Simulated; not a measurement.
Crystal: GeS2.

```
Ge S
1.0
     3.48735    0.00000    0.00000
     0.00000    3.48735    0.00000
     0.00000    0.00000   11.38043
Ge S
2 4
Direct
  0.50000 0.50000 0.00000
  0.00000 0.00000 0.50000
  0.50000 0.00000 0.12346
  0.50000 0.00000 0.62346
  0.00000 0.50000 0.37654
  0.00000 0.50000 0.87654
```

Measurements of this composition are mostly on another form, of space group No. 14.

Base run:

| Item | Value |
| --- | --- |
| Program | unnamed code |
| Functional | PBEsol |
| Potentials or basis | built-in PAW |
| Cutoff | 420 eV (not typed: the program's choice for these potentials) |
| k mesh | 8 × 8 × 3 |
| Occupations | fermi-dirac, width 0.05 eV |
| Spin | no spin polarisation |

Its results: band gap on the k mesh 1.03 eV, indirect (least direct gap 1.28 eV); pressure -0.1 GPa; largest force 0.158 eV/Å.

The run is repeated on the same cell with these changes: functional from PBEsol to PBE. What comes out?

Band gap on the k mesh 1.13 eV, indirect (least direct gap 1.38 eV); pressure 2.5 GPa; largest force 0.314 eV/Å.

PBE binds less tightly than PBEsol, so the same cell stands under more pressure.

Caveats: this functional lacks dispersion, which binds the layers, so the pressure and a relaxed spacing across them are unreliable; the PAW data sets come from PBE, with cores solved anew for the run's functional, which leaves a small shift of forces and pressure (some runs).

Wall-clock times with 6 atoms in the input: PBE band structure, 17 s; PBEsol band structure, 18 s. They ran on one thread of Intel Xeon at 2.3 GHz. Launch command: `dft run input.yaml --threads 1 --pin off --max-ram 3584MiB --backend cpu --events-out ev --progress --plain --runs-dir out`. Each time covers all that its run computed. The hosts were shared with other jobs. The program was a development build.
